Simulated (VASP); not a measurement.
# Settings for K: energy difference of two geometries

K, Im-3m (no. 229), 1 atom in the cell. PBEsol, energy difference of two geometries; PAW potentials K_sv (PBE set). VASP 6.6.1.

Wanted: energy difference within 0.5 meV/atom.

Second geometry: volume scaled by 1.06.

The series start from Plane-wave cutoff (eV): 340; Smearing width (eV): 0.1; k-point mesh: 10 × 10 × 10; Precision mode (PREC): Accurate; Aspherical gradient terms in the spheres (LASPH): yes; Electronic threshold (eV): 1e-6. Each series keeps the choices made before it, and each single choice may use up half of a tolerance. Times cover all steps of a run.

## Plane-wave cutoff (eV)

| Plane-wave cutoff (eV) | Energy difference (meV/atom) | Time (s) |
|---|---|---|
| 210 | 10.54 | 5.8 |
| 260 | 11.11 | 10 |
| 300 | 11.02 | 11 |
| 340 | 11.01 | 11 |
| 390 | 11.03 | 12 |
| 460 | 11.03 | 17 |
| 550 | 11.04 | 18 |
| 650 (reference) | 11.06 | 28 |

Chosen: 260, the loosest value from which every tighter one stays within half of the tolerance.

## Smearing width (eV)

| Smearing width (eV) | Energy difference (meV/atom) |
|---|---|
| 0.4 | 11.10 |
| 0.3 | 11.10 |
| 0.2 | 11.13 |
| 0.15 | 11.12 |
| 0.1 | 11.11 |
| 0.05 (reference) | 11.10 |

Chosen: 0.4.

The looser choice saves no time here (12 s against 11 s for 0.05).

## k-point mesh

| k-point mesh | Energy difference (meV/atom) | Time (s) |
|---|---|---|
| 3 × 3 × 3 | 13.56 | 3.5 |
| 4 × 4 × 4 | 8.81 | 4.0 |
| 5 × 5 × 5 | 11.22 | 4.5 |
| 6 × 6 × 6 | 10.48 | 5.2 |
| 8 × 8 × 8 | 11.01 | 7.4 |
| 10 × 10 × 10 | 11.10 | 12 |
| 11 × 11 × 11 | 11.31 | 12 |
| 14 × 14 × 14 | 11.24 | 20 |
| 16 × 16 × 16 (reference) | 11.25 | 26 |

Chosen: 8 × 8 × 8.

## Precision mode (PREC)

| Precision mode (PREC) | Energy difference (meV/atom) | Time (s) |
|---|---|---|
| SingleN | 15.91 | 4.0 |
| Normal | 10.89 | 4.2 |
| Accurate (reference) | 11.01 | 7.4 |

Chosen: Normal.

## Aspherical gradient terms in the spheres (LASPH)

| Aspherical gradient terms in the spheres (LASPH) | Energy difference (meV/atom) | Time (s) |
|---|---|---|
| yes | 10.89 | 4.2 |
| no | 10.89 | 3.5 |

Chosen: yes; no other choice that stays within half of the tolerance saves 30 % of the time.

## Electronic threshold (eV)

| Electronic threshold (eV) | Energy difference (meV/atom) | Time (s) |
|---|---|---|
| 0.001 | 10.90 | 3.1 |
| 0.0001 | 10.89 | 3.4 |
| 1e-5 | 10.89 | 4.1 |
| 1e-6 | 10.89 | 4.2 |
| 1e-7 | 10.89 | 5.1 |
| 1e-8 (reference) | 10.89 | 5.6 |

Chosen: 0.001.

## All choices together

| Input | Energy difference (meV/atom) |
|---|---|
| the program's defaults (naive) | 8.81 |
| chosen settings | 10.90 |
| reference settings throughout | 11.19 |

The tolerance is met.

The naive input against the chosen one: 4 × 4 × 4 k points instead of 8 × 8 × 8; ISMEAR left to the program instead of 1; SIGMA left to the program instead of 0.4; PREC left to the program instead of Normal; LASPH left to the program instead of yes; LREAL left to the program instead of no; ALGO left to the program instead of Normal; EDIFF left to the program instead of 0.001; NELM left to the program instead of 120.

## The input

INCAR:
```
SYSTEM = K
ALGO = Normal
EDIFF = 0.001
ENCUT = 260
GGA = PS
GGA_COMPAT = .FALSE.
ISIF = 2
ISMEAR = 1
LASPH = .TRUE.
LCHARG = .FALSE.
LREAL = .FALSE.
LWAVE = .FALSE.
NELM = 120
PREC = Normal
SIGMA = 0.4
```

KPOINTS:
```
Automatic mesh
0
Gamma
  8 8 8
  0 0 0
```

POSCAR.step1:
```
K
1.0
   -2.6975585167      2.6975585167      2.6975585167
    2.6975585167     -2.6975585167      2.6975585167
    2.6975585167      2.6975585167     -2.6975585167
K
1
Direct
    0.0000000000      0.0000000000      0.0000000000
```

POSCAR.step2:
```
K
1.0
   -2.7504652529      2.7504652529      2.7504652529
    2.7504652529     -2.7504652529      2.7504652529
    2.7504652529      2.7504652529     -2.7504652529
K
1
Direct
    0.0000000000      0.0000000000      0.0000000000
```

Commands (each step's output is kept before the next begins):
```
cat potpaw_PBE.64/K_sv/POTCAR > POTCAR
cp POSCAR.step1 POSCAR
mpirun -np 1 vasp_std > vasp.out
cp POSCAR.step2 POSCAR
mpirun -np 1 vasp_std > vasp.out
```

The chosen input took VASP 6.6.1 3.1 s on 1 core (Intel Xeon 6975P-C (Granite Rapids)), a shared host.

## An input that fails: too few bands

VASP's message: The number of bands is not sufficient to hold all electrons. I am sorry, but this calculation does not make sense. If you want to calculate only selected states, you need to set either EFERMI or EREF. EREF specifies around which energy states are supposed to be calculated. I found NBANDS = 3, NELECT = ….

Changes against the starting input:
```
- NELM = 120
+ NELM = 75
+ NBANDS = 3
```
